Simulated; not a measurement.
NiI2 (R-3m): majority and minority states

The source of the geometry is a structure as deposited in COD (the entry's cell lengths or inner coordinates differ somewhat from later room-temperature determinations); atoms and cell stay fixed.

Settings: PBE, 10×10×10 k mesh, Fermi–Dirac smearing of 0.1 eV. LAPW is all-electron LAPW. Site moments are integrated in spheres about the atoms.

The run was typed so:

```yaml
crystal:
  lattice:
    - [1.946, 1.1235236238, 6.5446666667]
    - [-1.946, 1.1235236238, 6.5446666667]
    - [0.0, -2.2470472477, 6.5446666667]
  atoms:
    - { symbol: Ni, position: [0.0, 0.0, 0.0], spin: 1.2 }
    - { symbol: I, position: [0.25, 0.25, 0.25], spin: 0.2 }
    - { symbol: I, position: [0.75, 0.75, 0.75], spin: 0.2 }
magnetization:
  spin_polarized: true
kpoints:
  mp_grid: { grid: [10, 10, 10] }
scf:
  occupations: { method: fermi_dirac, width: 0.1 }
  lower_state_search: "off"
hamiltonian:
  xc: pbe
  pseudopotentials: { kind: all_electron, lapw: { basis_error: 0.001 } }
output:
  forces: true
  stress: true
  eigenvalues: false
  populations: true
  dos: { projected: true, de: 0.1, e_range: [-8, 5] }
```

Command: `dft run input.yaml --threads 2 --pin off --max-ram 6144MiB --backend cpu --events-out ev --progress --plain --runs-dir out`

Problem. Give the density of states by spin, smoothed by a Gaussian of 0.15 eV.

Solution. 
```csv
E − E_F (eV),majority (states/eV/cell),minority (states/eV/cell)
-7.00,0.00,0.00
-6.70,0.00,0.00
-6.40,0.00,0.00
-6.10,0.00,0.00
-5.80,0.00,0.00
-5.50,0.14,0.02
-5.20,0.74,0.33
-4.90,1.32,1.00
-4.60,1.64,1.35
-4.30,1.57,1.47
-4.00,1.16,1.18
-3.70,2.88,0.71
-3.40,3.17,1.07
-3.10,1.72,1.35
-2.80,1.78,1.75
-2.50,1.92,3.00
-2.20,2.90,3.33
-1.90,4.36,1.92
-1.60,2.96,1.55
-1.30,1.73,3.82
-1.00,2.06,4.34
-0.70,1.95,1.64
-0.40,1.94,0.20
-0.10,0.67,0.12
0.20,0.04,1.36
0.50,0.00,2.73
0.80,0.00,2.16
1.10,0.00,0.30
1.40,0.00,0.00
1.70,0.00,0.00
2.00,0.01,0.00
2.30,0.08,0.02
2.60,0.19,0.11
2.90,0.33,0.21
3.20,0.55,0.36
3.50,0.67,0.58
3.80,0.60,0.67
4.10,0.49,0.59
4.40,0.31,0.48
```
Site moments (μB): Ni1 1.25, I2 0.24, I3 0.24. Cell moment 1.89 μB.

Löwdin populations of d and f shells (filled inner shells left out):

```csv
shell,up,down
Ni1 3d,4.95,3.73
```

The runs typed with the search for lower states off end where their start leads. Spin–orbit coupling is left out although heavy atoms are present. The magnetic state is the one that this cell and start allow. It needn't be the compound's measured order, which may need a larger cell or be absent.

Timing: the run behind this (3 atoms in its input) needed 3.5 min of wall time on 2 threads of Arm Neoverse N1, with a peak memory of 1.2 GiB. The host was shared with other jobs. The program was a development build.
